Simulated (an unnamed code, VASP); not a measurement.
MgSe in VASP and in the unnamed code

```xyz
8
Lattice="5.8719 0.0000 0.0000 0.0000 5.8719 0.0000 0.0000 0.0000 5.8719" Properties=species:S:1:pos:R:3 pbc="T T T"
Se    2.9360    0.0000    0.0000
Se    0.0000    2.9360    0.0000
Se    0.0000    0.0000    2.9360
Se    2.9360    2.9360    2.9360
Mg    0.0000    0.0000    0.0000
Mg    0.0000    2.9360    2.9360
Mg    2.9360    0.0000    2.9360
Mg    2.9360    2.9360    0.0000
```

Change from the starting cell: volume scaled by 1.25.

Alike in both runs: task electrostatic potential; functional revPBE; k mesh 5 × 5 × 5; occupations fermi-dirac, width 0.02 eV; no spin polarisation.

|  | VASP | unnamed code |
| --- | --- | --- |
| version | VASP 6.6.1 | unnamed code |
| potentials or method | VASP PAW PBE potentials, release 64 (Se, Mg_pv) | unnamed-code PAW |
| plane-wave cutoff (eV) | 520 | 420 |
| valence electrons in the cell | 56 | 104 |

VASP gave:

| Property | Result |
| --- | --- |
| gap on the k mesh at the Fermi level (eV) | 1.45 |
| least direct gap on the mesh (eV) | 1.45 |
| pressure (GPa) | -6.9 |

**Question.** Which values does the unnamed code return?

**Answer.** gap on the k mesh at the Fermi level (eV): 1.46; least direct gap on the mesh (eV): 1.46; pressure (GPa): -6.8.

The functional is the same, so the differences come from potentials, cutoffs and numerics. The two sets of potentials don't hold the same shells in valence.

Caveats: the PAW data sets were made with another functional, which shifts forces and pressure a little (VASP); an odd mesh through Γ misses points on the zone boundary, where band edges often lie (VASP); odd divisions of the mesh miss points on the zone boundary, where band edges often lie, so the gap on the mesh can be too wide (unnamed code); the PAW data sets come from PBE, with cores solved anew for the run's functional, which leaves a small shift of forces and pressure (unnamed code).

Cost of the runs:

|  | VASP | unnamed code |
| --- | --- | --- |
| wall time | not given | 2.9 s |
| run on | 1 core | 4 threads |
| processor | Intel Xeon Platinum 8559C (Emerald Rapids) | Arm Neoverse V2 |
| launch command | `mpirun -np 1 vasp_std > vasp.out` | `dft run input.yaml --threads 4 --pin off --max-ram 11264MiB --backend cpu --events-out ev --progress --plain --runs-dir out` |

Each time is that of a single run on a shared host, so it is rough. A time includes anything else that the run computed. The unnamed code was a development build.
